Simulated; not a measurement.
**KPrS2: single point with PBE**

Crystal: KPrS2.

```
Pr K S
1.0
     2.09625    1.21027    7.29733
    -2.09625    1.21027    7.29733
     0.00000   -2.42054    7.29733
Pr K S
1 1 2
Direct
  0.49610 0.49839 0.50812
  0.99148 0.00510 0.99799
  0.76793 0.75618 0.76283
  0.23883 0.23137 0.23512
```

The cell isn't the ideal one: atoms moved at random, drawn with an rms of 0.05 Å.

| Quantity | Value |
| --- | --- |
| Program | unnamed code |
| Task | single point |
| Functional | PBE |
| Potentials or basis | built-in PAW |
| Cutoff | 420 eV (not typed: the program's choice for these potentials) |
| k mesh | 8 × 8 × 8 |
| Occupations | fermi-dirac, width 0.05 eV |
| Spin | collinear spin, ferromagnetic start |
| Starting moments | [2.0, 0.0, 0.0, 0.0] μB |

```
Pressure               : 0.3 GPa
Band gap on the k mesh : none (metal or under the smearing width)
Net moment             : 2.00 μB per cell
Absolute moment        : 2.22 μB per cell
Site moments           : Pr +2.00; K -0.00; S -0.05, -0.04 μB
```

Levels at points of the mesh, in eV from the Fermi level:
Spin up:
```tsv
k point	band 14	band 15	band 16	band 17	band 18	band 19	band 20	band 21	band 22	band 23
(0.00, 0.00, 0.00)	-1.91	-1.76	-1.75	-0.29	0.36	0.36	0.67	0.75	0.75	0.81
(0.00, 0.00, -0.50)	-2.69	-2.26	-2.01	-0.22	-0.10	0.04	0.35	0.61	0.71	0.75
(0.00, -0.50, 0.00)	-2.69	-2.25	-2.01	-0.22	-0.10	0.05	0.35	0.60	0.71	0.76
(0.00, -0.50, -0.50)	-2.61	-2.01	-1.94	-0.22	-0.10	0.05	0.38	0.62	0.71	0.80
(-0.50, 0.00, 0.00)	-2.69	-2.25	-2.00	-0.22	-0.09	0.04	0.35	0.61	0.71	0.75
(-0.50, 0.00, -0.50)	-2.61	-2.01	-1.95	-0.23	-0.10	0.05	0.39	0.61	0.71	0.81
(-0.50, -0.50, 0.00)	-2.62	-2.01	-1.95	-0.23	-0.10	0.05	0.38	0.62	0.71	0.81
(-0.50, -0.50, -0.50)	-2.60	-1.84	-1.84	-0.32	0.33	0.33	0.66	0.67	0.72	0.73
```
Spin down:
```tsv
k point	band 13	band 14	band 15	band 16	band 17	band 18	band 19	band 20
(0.00, 0.00, 0.00)	-2.96	-1.85	-1.61	-1.60	1.41	1.41	1.50	1.73
(0.00, 0.00, -0.50)	-2.73	-2.69	-2.24	-1.96	1.30	1.32	1.44	1.46
(0.00, -0.50, 0.00)	-2.73	-2.69	-2.23	-1.95	1.31	1.31	1.44	1.46
(0.00, -0.50, -0.50)	-2.71	-2.59	-1.98	-1.88	1.20	1.32	1.32	1.44
(-0.50, 0.00, 0.00)	-2.74	-2.68	-2.23	-1.95	1.30	1.32	1.44	1.46
(-0.50, 0.00, -0.50)	-2.70	-2.60	-1.98	-1.88	1.20	1.32	1.33	1.44
(-0.50, -0.50, 0.00)	-2.69	-2.60	-1.98	-1.88	1.20	1.32	1.32	1.44
(-0.50, -0.50, -0.50)	-2.90	-2.57	-1.71	-1.70	1.40	1.40	1.50	1.59
```

Wall time 2.3 min on 2 threads of Arm Neoverse V2, on a shared host, peak memory 1.3 GiB.

Caveat: the magnetic or orbital state may not be the lowest; spin-orbit coupling is left out, which moves the levels of the heavy elements; without U or exact exchange the f levels are misplaced, which can close gaps and shift moments and volumes. The state reached can hang on the start; a lower one may exist.
